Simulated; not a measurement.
**Convergence of Li3Sb with the plane-wave cutoff**

These are results of DFT PBEsol, scalar-relativistic, plane waves, PAW, not measurements.

```xyz
4
Lattice="0.0000 3.2795 3.2795 3.2795 0.0000 3.2795 3.2795 3.2795 0.0000" Properties=species:S:1:pos:R:3 pbc="T T T"
Li    3.2795    3.2795    3.2795
Li    1.6398    1.6398    1.6398
Li    4.9192    4.9192    4.9192
Sb    0.0000    0.0000    0.0000
```

```
Γ-centred k-mesh               : 8×8×8
occupation rule                : Gaussian smearing, 0.02 eV
spin treatment                 : unpolarised
valence charge of the PAW sets : Li 3, Sb 15
```

The atoms are held and the plane-wave cutoff is swept. Energies are extrapolated to zero smearing and count from the reference run, 500 eV. The cell isn't necessarily relaxed at this level. Spin–orbit coupling is left out. Pressure is positive in compression and holds a correction for the finite cutoff (Pulay stress).

Task: One run gave ΔE = 26.1 meV/atom and P = -1.05 GPa. Which plane-wave cutoff did it use, of 250, 300, 350, 420?

Result: 300 eV. All runs:

```
cutoff (eV)  ΔE (meV/atom) P (GPa) gap on mesh (eV) plane waves at Γ
        250            308    -0.85             0.681               609
        300           26.1    -1.05             0.708               869
        350           1.59    -1.04             0.708              1067
        420           0.43    -1.04             0.709              1411
        500           0.00    -1.04             0.709              1807
```

Time and hardware: 5 timed runs behind this (PBEsol single point; inputs of 4 atoms) took 0.42 to 0.8 s of wall time each (median 0.52 s), on 2 threads (processor not recorded). The program was a development build.
